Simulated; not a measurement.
Notes on MgTi₂O₄

```xyz
14
Lattice="0.0000 4.2298 4.2298 4.2298 0.0000 4.2298 4.2298 4.2298 0.0000" Properties=species:S:1:pos:R:3 pbc="T T T"
O     3.1723    3.1723    3.1723
O     7.4021    5.2872    5.2872
O     5.2872    5.2872    3.1723
O     5.2872    7.4021    5.2872
O     3.1723    5.2872    5.2872
O     7.4021    7.4021    7.4021
O     5.2872    3.1723    5.2872
O     5.2872    5.2872    7.4021
Ti    5.2872    5.2872    5.2872
Ti    5.2872    3.1723    3.1723
Ti    3.1723    3.1723    5.2872
Ti    3.1723    5.2872    3.1723
Mg    0.0000    0.0000    0.0000
Mg    2.1149    2.1149    2.1149
```

Method: PBE, with U_eff = 3.33 eV on Ti d (atomic projectors), collinear spin; PAW, plane waves to 420 eV, 5×5×5 Γ-centred mesh, fermi-dirac occupations (width 0.1 eV), atoms fixed.

Magnetic state (reached from a saved solution, and it need not be the lowest): Ti9 up, Ti10 down, Ti11 up, Ti12 up.

Q: What do density and ELF say about some of the short contacts?

A: O–Mg at 1.83 Å: least valence density 0.50 e/Å³ and ELF 0.15 there. O–Ti at 2.11 Å: least valence density 0.48 e/Å³ and ELF 0.17 there. These are pseudo-fields; inside the PAW spheres they differ from the all-electron ones.

Q: Is there a gap, and of what kind?

A: The gap is 1.01 eV, indirect or between spins (the least direct gap found is 1.44 eV).

Q: Give the Bader charges.

A: Bader charges in e: Mg +1.72, Ti +1.96, O -1.41. In the mean Ti gives up most and O takes most.

Q: How large are the moments?

A: Ti9 +0.88, Ti10 -0.82, Ti11 +0.88, Ti12 +0.88 μB of spin moment in Bader basins; net size 2.00 μB a cell.

Q: What does the stress say?

A: The pressure is 10.9 GPa (compression positive), so with the atoms held at these fractions the cell would first expand; the forces are large, so a full relaxation may end otherwise. The principal stresses 10.5, 10.5, 11.7 GPa differ, so its shape would change too.

Q: Which atom feels the largest force, and which way?

A: The largest is on O1 (and as large on other atoms): 2.99 eV/Å, components (1.81, 1.44, 1.89). It makes 173° with the line to a nearest neighbour, Mg14 at 1.83 Å, pointing away from it.

Q: What is the character of the valence top and the conduction bottom?

A: Within 0.7 eV of the edges, the states project mainly on Ti d (75 %) and O p (23 %) below the gap and on Ti d (91 %) above it.

Origin: a database entry at a rescaled volume. Caveats: forces this large suggest misplaced atoms in the database entry; atoms or cell far from equilibrium.

Run time: the run behind this (14 atoms in its input) took 2.6 min of wall time on 2 threads (processor not recorded). The program was a development build.
